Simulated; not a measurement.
# EuFe2As2 (Fmmm): band structure with r2SCAN

Aim: the band structure of EuFe2As2 with r2SCAN.

Program: an electronic-structure code. These are calculated values, not measurements. Logs are shortened: lines on timing, memory, paths and dates and some standing lists are left out, and cuts for length are marked.

### 1 The crystal as given

The structure is orthorhombic, space group Fmmm (No. 69). Conventional cell: a = 5.498 Å, b = 5.555 Å, c = 12.059 Å, α = 90.00°, β = 90.00°, γ = 90.00°. Eu (site symmetry mmm) has 8 As at 3.21 to 3.23 Å and 8 Fe at 3.59 Å as nearest neighbours. As (site symmetry mm2) is surrounded by 4 Fe at 2.38 Å. Fe (site symmetry 222) has 4 As at 2.38 Å as nearest neighbours.

### 2 Band structure, r2SCAN, collinear spin, ferromagnetic start

Contents of input.yaml:

```yaml
crystal:
  lattice:
    - [0.0, 2.7773, 6.0295]
    - [2.74915, 0.0, 6.0295]
    - [2.74915, 2.7773, 0.0]
  atoms:
    - { symbol: Eu, position: [0.0, 0.0, 0.0], spin: 7.0 }
    - { symbol: As, position: [0.6368, 0.6368, 0.3632] }
    - { symbol: As, position: [0.3632, 0.3632, 0.6368] }
    - { symbol: Fe, position: [0.25, 0.25, 0.25], spin: 3.0 }
    - { symbol: Fe, position: [0.75, 0.75, 0.75], spin: 3.0 }
hamiltonian:
  xc: r2scan
  pseudopotentials: { kind: paw }
magnetization:
  spin_polarized: true
kpoints:
  mp_grid: { grid: [7, 7, 7] }
  band_path:
    path:
      - [[0.0, 0.0, 0.0], [0.5, 0.0, 0.5], [0.5, 0.0570147691, 0.5570147691], [0.0478964032, 0.5, 0.5478964032], [0.0, 0.5, 0.5], [0.0, 0.0, 0.0], [0.5, 0.5, 0.0], [0.9521035968, 0.5, 0.4521035968], [0.7742540791, 0.2742540791, 0.5], [0.5, 0.0570147691, 0.5570147691]]
      - [[0.5, 0.9429852309, 0.4429852309], [0.5, 0.5, 0.0]]
      - [[0.0, 0.5, 0.5], [0.2257459209, 0.7257459209, 0.5]]
      - [[0.7742540791, 0.2742540791, 0.5], [0.5, 0.0, 0.5]]
      - [[0.5, 0.5, 0.5], [0.0, 0.0, 0.0]]
    npoints: 14
scf:
  occupations: { method: fermi_dirac, width: 0.05 }
  n_extra_bands: 12
output:
  forces: true
  stress: true
  eigenvalues: true
  fatbands: true
```

Potentials or basis: built-in PAW.

Command:

```
$ dft run input.yaml --threads 2 --pin off --max-ram 5632MiB --backend cpu --events-out ev --progress --plain --runs-dir out
```

What it wrote:

```text
Warning: the band count 52 (scf.n_extra_bands) hosts the net moment |M| = 13.0000 μB (N_el = 79) but caps the reachable moment at 2·n_bands − N_el = 25.0000 μB, below the 56 bands that the automatic rule leaves for it — a moment growing past the seed, or the majority channel's smearing tail, pins there with fewer empty majority states than that count leaves; raise or omit scf.n_extra_bands unless the cap is intended
Warning: RAYON_NUM_THREADS=2 ignored (pool sized by the plan → 2); use --threads N
Eu: projections on atomic orbitals take those of the free atom [Kr 4d10] 4f7 5s2 5p6 5d0 6s2, of charge +0.00 (hamiltonian.pseudopotentials.projection_atoms); the dataset's partial waves leave at most 1.0e-3 of an orbital's norm unspanned inside its sphere
scf.n_extra_bands = 12 over 40 filled bands (N_el = 79.0): the run solves 52 bands
Engine: dft, x86_64-unknown-linux-gnu
Pseudopotentials: kind: paw
Pseudopotential: Eu, paw, valence charge 17, recommended cutoff 500 eV (meta_gga), Eu.paw
Pseudopotential: As, paw, valence charge 15, recommended cutoff 500 eV (meta_gga), As.paw
Pseudopotential: Fe, paw, valence charge 16, recommended cutoff 500 eV (meta_gga), Fe.paw
Functional definition: r2SCAN
  parameter k0 = 0.174
  parameter k1 = 0.065
  parameter a1 = 4.9479
  exchange = r2scan_x(k0 = k0, k1 = k1, a1 = a1)
  correlation = r2scan_c
Crystal: 5 atoms, lattice volume = 92.073 Å³
Basis set: ecut = 500 eV, 2321 PW (Γ), exchange–correlation on 200×200×120 points (64 copies of the dense FFT grid, shifted against one another)
Bands: 52, of which v1, the nominal top of the filled ones, is band 40 counted from 1 (39 counted from 0)
Symmetry: 8 space group operations
Space group: Fmmm (ITA 69), of the structure as read, at distance tolerance 4.5e-5 Å
Magnetic group: BNS 69.521 (UNI 619), of the structure as read, at distance tolerance 4.5e-5 Å
k-points: 64 of 343
Non-local potential: Eu, projectors of the file, l = 0: 3, l = 1: 2, l = 2: 2, l = 3: 3
Non-local potential: As, projectors of the file, l = 0: 2, l = 1: 2, l = 2: 3, l = 3: 1
Non-local potential: Fe, projectors of the file, l = 0: 3, l = 1: 2, l = 2: 3, l = 3: 1
PAW form: soft (Blöchl's): semilocal exchange-correlation on the pseudo side does not see the compensation charge
[... 52 lines left out ...]
this state was not tested for a lower state beside it, because the mixer in use, unlike msr1, does not test its closes by its own steps (another_mixer; see scf.mixing.algorithm and scf.lower_state_search)
NSCF: frozen V_eff on 187 k-points
SCF converged after 33 iterations
Magnetization: 12.3527 μB (45.6763 up, 33.3237 down)
Absolute magnetization: 12.9006 μB (∫|ρ↑−ρ↓|, with the PAW one-centre terms)
Spin contamination: 0.2606 ħ² per cell (⟨S²⟩ above its minimum at these occupations)
Per-site moments (μB) at R_I (Å): [(6.82019025915274, 1.3225267731797106), (-0.04557708270537602, 0.9832087315305945), (-0.04557708270537586, 0.9832087315305945), (2.6688219033796714, 0.9832087315305945), (2.668821903379672, 0.9832087315305945)]
Free energy (F): -27484.070964 eV
Harris-Foulkes:  -27484.070964 eV  (|F-HF|=9.46e-10)
Internal energy: -27484.047725 eV  (E = F + TS)
E sigma→0 (E₀):  -27484.059344 eV
Entropy (-TS):   -0.023239 eV (-4.648 meV/atom)
Fermi energy:    14.084484 eV
--- Per-component energies (eV) ---
  E_band       = -965.729018
  E_kinetic    = 1261.326951
  E_local      = -10734.930375  (includes V_loc(G=0)·N_el)
  E_nonlocal   = -419.687115
  E_hartree    = 5020.702261
  E_xc         = -547.892480
  E_vxc        = -732.906319  (∫ρ·V_xc dr)
  E_paw        = -12862.676922  (= ΣΔE_a)
  E_vpaw       = -426.931005  (= ΣTr[D̂ρ^β])
  E_aug_tail   = 0.000485  (compensation charges beyond the density's cutoff)
  E_vtau       = 45.987547  (kinetic-family band-sum trace: ∫τ·v_τ [+ j·A + Jᵃ·Aᵃ] dr)
  E_ewald      = -9197.677509
  E_core_change = -3.213022  (= ΣΔE_core)
  E_smearing   = -0.023239  (= −TS)
  E_closure    = -0.000000  (closes the sum)
  Σ components = -27484.070964   (vs F -27484.070964, Δ=0.00e0)
--- Forces (eV/Å), atoms counted from 1 ---
  atom   1  Eu     0.00000000     0.00000000     0.00000000
  atom   2  As     0.00000000     0.00000000    -1.16355329
  atom   3  As     0.00000000     0.00000000     1.16355329
  atom   4  Fe     0.00000000     0.00000000     0.00000000
  atom   5  Fe    -0.00000000     0.00000000     0.00000000
  max |Σ_I F_I| component: 0.00e0 eV/Å
--- Stress (GPa, compression-positive) ---
        1.765614       0.000000       0.000000
        0.000000       0.837696       0.000000
        0.000000       0.000000       2.452682
  P = ⅓ Tr σ = 1.6853 GPa (16.853 kbar)
--- Band table (eV; the first three rows and the last of 128) ---
  k-point 0 ↑: bands = ["-78.4607", "-78.4457", "-43.2881", "-43.2857", "-43.2165", "-43.2037", "-43.0253", "-43.0080", "-28.7351", "-22.1789", "-22.1778", "-22.1773", "-22.1761", "-22.1704", "-22.1639", "-22.1523", "-22.1505", "-22.1354", "-22.1342", "-6.9010", "-6.8178", "-6.8145", "0.7516", "2.6604", "7.5812", "8.9958", "9.1375", "9.1616", "9.7657", "10.4027", "10.4431", "11.3353", "11.3414", "11.3924", "12.2131", "12.2665", "12.3223", "13.3758", "13.3806", "13.4301", "13.5464", "13.5532", "13.5594", "13.6929", "14.0658", "15.3635", "15.3823", "16.4648", "16.5663", "18.0914", "18.2788", "18.3095"]
  k-point 1 ↑: bands = ["-78.4600", "-78.4464", "-43.2847", "-43.2817", "-43.2202", "-43.2079", "-43.0244", "-43.0088", "-28.7330", "-22.1791", "-22.1779", "-22.1774", "-22.1762", "-22.1703", "-22.1637", "-22.1520", "-22.1503", "-22.1354", "-22.1343", "-6.8923", "-6.8727", "-6.8106", "0.9302", "2.6264", "7.8078", "8.9700", "9.1146", "9.1683", "9.8620", "10.2517", "10.3328", "11.1976", "11.3046", "11.3759", "11.7885", "11.8904", "12.8460", "13.2817", "13.3925", "13.4411", "13.5095", "13.5590", "13.5764", "13.6560", "13.7155", "15.0171", "15.3504", "16.0261", "17.3770", "17.8332", "18.5149", "18.6270"]
  k-point 2 ↑: bands = ["-78.4578", "-78.4485", "-43.2751", "-43.2706", "-43.2304", "-43.2195", "-43.0219", "-43.0112", "-28.7282", "-22.1794", "-22.1781", "-22.1777", "-22.1763", "-22.1701", "-22.1634", "-22.1511", "-22.1499", "-22.1355", "-22.1347", "-6.9961", "-6.8722", "-6.7983", "1.3901", "2.5297", "8.3053", "8.5973", "9.2534", "9.4019", "9.6455", "10.0778", "10.1203", "10.9474", "11.0675", "11.3464", "11.3938", "11.4930", "12.7786", "13.2974", "13.4302", "13.4372", "13.4921", "13.5403", "13.5784", "13.6180", "13.8724", "14.5696", "15.1006", "16.1775", "17.4195", "17.8099", "18.4406", "18.7115"]
  k-point 63 ↓: bands = ["-74.4316", "-74.4146", "-39.2379", "-39.2353", "-39.1938", "-39.1739", "-39.1508", "-39.1416", "-25.0800", "-22.1848", "-22.1837", "-22.1834", "-22.1825", "-22.1811", "-22.1763", "-22.1554", "-22.1529", "-22.1468", "-22.1460", "-4.3580", "-4.2206", "-4.1310", "1.3858", "2.0099", "9.2472", "9.9681", "10.8825", "10.8864", "10.9385", "11.2565", "12.2068", "13.4493", "13.5982", "14.7776", "15.1414", "15.4796", "15.4869", "15.7823", "16.4011", "16.7530", "17.3285", "18.3386", "18.7125", "18.8753", "19.0222", "19.3719", "19.5824", "19.8899", "19.9499", "20.0015", "20.0323", "20.2691"]
```

Run time: 2.2 min. Hardware: 2 threads of Intel Xeon Platinum 8488C (Sapphire Rapids), shared host; peak memory 1.4 GiB.

Results:

| Item | Value |
| --- | --- |
| Free energy | -27484.0710 eV |
| Pressure | 1.7 GPa |
| Largest force | 1.164 eV/Å |
| Band gap on the k mesh | none (metal or under the smearing width) |
| Net moment | 12.35 μB per cell |
| Absolute moment | 12.90 μB per cell |
| Site moments | Eu +6.82; As -0.05; Fe +2.67 μB |

Forces on the atoms (eV/Å):
```
Eu   0.000  0.000  0.000
As   0.000  0.000 -1.164
As   0.000  0.000  1.164
Fe   0.000  0.000  0.000
Fe   0.000  0.000  0.000
```

Stress tensor (GPa, compression positive):
```
1.77 0.00 0.00
0.00 0.84 0.00
0.00 0.00 2.45
```

Levels at the corners of the path, in eV from the Fermi level:
Spin up:
| point | band 45 | band 46 | band 47 | band 48 | band 49 | band 50 |
| --- | --- | --- | --- | --- | --- | --- |
| Γ | -0.02 | 1.28 | 1.30 | 2.38 | 2.48 | 4.01 |
| Y | -0.56 | -0.43 | -0.15 | 2.53 | 3.91 | 4.14 |
| C | -0.56 | -0.42 | -0.17 | 2.64 | 3.95 | 4.11 |
| D | -0.56 | -0.42 | -0.16 | 2.54 | 4.01 | 4.11 |
| X | -0.56 | -0.43 | -0.15 | 2.47 | 3.87 | 4.26 |
| Γ | -0.02 | 1.28 | 1.30 | 2.38 | 2.48 | 4.01 |
| Z | -0.22 | 0.37 | 0.99 | 1.06 | 2.34 | 4.16 |
| D1 | -0.56 | -0.42 | -0.16 | 2.54 | 4.01 | 4.11 |
| H | -0.56 | -0.43 | -0.17 | 3.15 | 3.98 | 4.08 |
| C | -0.56 | -0.42 | -0.17 | 2.64 | 3.95 | 4.11 |
| C1 | -0.56 | -0.42 | -0.17 | 2.64 | 3.95 | 4.11 |
| Z | -0.22 | 0.37 | 0.99 | 1.06 | 2.34 | 4.16 |
| X | -0.56 | -0.43 | -0.15 | 2.47 | 3.87 | 4.26 |
| H1 | -0.56 | -0.43 | -0.17 | 3.15 | 3.98 | 4.08 |
| H | -0.56 | -0.43 | -0.17 | 3.15 | 3.98 | 4.08 |
| Y | -0.56 | -0.43 | -0.15 | 2.53 | 3.91 | 4.14 |
| L | -0.45 | -0.07 | 1.09 | 1.99 | 3.03 | 3.17 |
| Γ | -0.02 | 1.28 | 1.30 | 2.38 | 2.48 | 4.01 |
Spin down:
| point | band 31 | band 32 | band 33 | band 34 | band 35 | band 36 | band 37 | band 38 |
| --- | --- | --- | --- | --- | --- | --- | --- | --- |
| Γ | -2.01 | -0.59 | -0.31 | 0.98 | 1.19 | 1.23 | 1.53 | 1.61 |
| Y | -1.48 | -1.29 | -1.26 | -0.44 | 0.57 | 0.80 | 1.09 | 1.14 |
| C | -1.39 | -1.22 | -1.22 | -0.34 | 0.60 | 0.82 | 1.08 | 1.15 |
| D | -1.40 | -1.29 | -1.18 | -0.40 | 0.67 | 0.74 | 1.10 | 1.13 |
| X | -1.46 | -1.35 | -1.20 | -0.46 | 0.65 | 0.73 | 1.10 | 1.14 |
| Γ | -2.01 | -0.59 | -0.31 | 0.98 | 1.19 | 1.23 | 1.53 | 1.61 |
| Z | -2.00 | -0.76 | -0.65 | 0.69 | 1.35 | 1.38 | 1.53 | 1.55 |
| D1 | -1.40 | -1.29 | -1.18 | -0.40 | 0.67 | 0.74 | 1.10 | 1.13 |
| H | -1.31 | -1.24 | -0.97 | -0.63 | 0.66 | 0.71 | 1.10 | 1.14 |
| C | -1.39 | -1.22 | -1.22 | -0.34 | 0.60 | 0.82 | 1.08 | 1.15 |
| C1 | -1.39 | -1.22 | -1.22 | -0.34 | 0.60 | 0.82 | 1.08 | 1.15 |
| Z | -2.00 | -0.76 | -0.65 | 0.69 | 1.35 | 1.38 | 1.53 | 1.55 |
| X | -1.46 | -1.35 | -1.20 | -0.46 | 0.65 | 0.73 | 1.10 | 1.14 |
| H1 | -1.31 | -1.24 | -0.97 | -0.63 | 0.66 | 0.71 | 1.10 | 1.14 |
| H | -1.31 | -1.24 | -0.97 | -0.63 | 0.66 | 0.71 | 1.10 | 1.14 |
| Y | -1.48 | -1.29 | -1.26 | -0.44 | 0.57 | 0.80 | 1.09 | 1.14 |
| L | -0.62 | -0.49 | -0.31 | 0.04 | 0.19 | 0.23 | 1.28 | 1.65 |
| Γ | -2.01 | -0.59 | -0.31 | 0.98 | 1.19 | 1.23 | 1.53 | 1.61 |

Caveat: the magnetic or orbital state may not be the lowest; spin-orbit coupling is left out, which moves the levels of the heavy elements; without U or exact exchange the f levels are misplaced, which can close gaps and shift moments and volumes; only a ferromagnetic start was run, and an antiferromagnetic order may lie lower in energy; the PAW data sets come from PBE, with cores solved anew for the run's functional, which leaves a small shift of forces and pressure; forces of over 1 eV/Å show positions far from the minimum, so gaps and moduli don't describe the material at rest. The state reached can hang on the start; a lower one may exist.
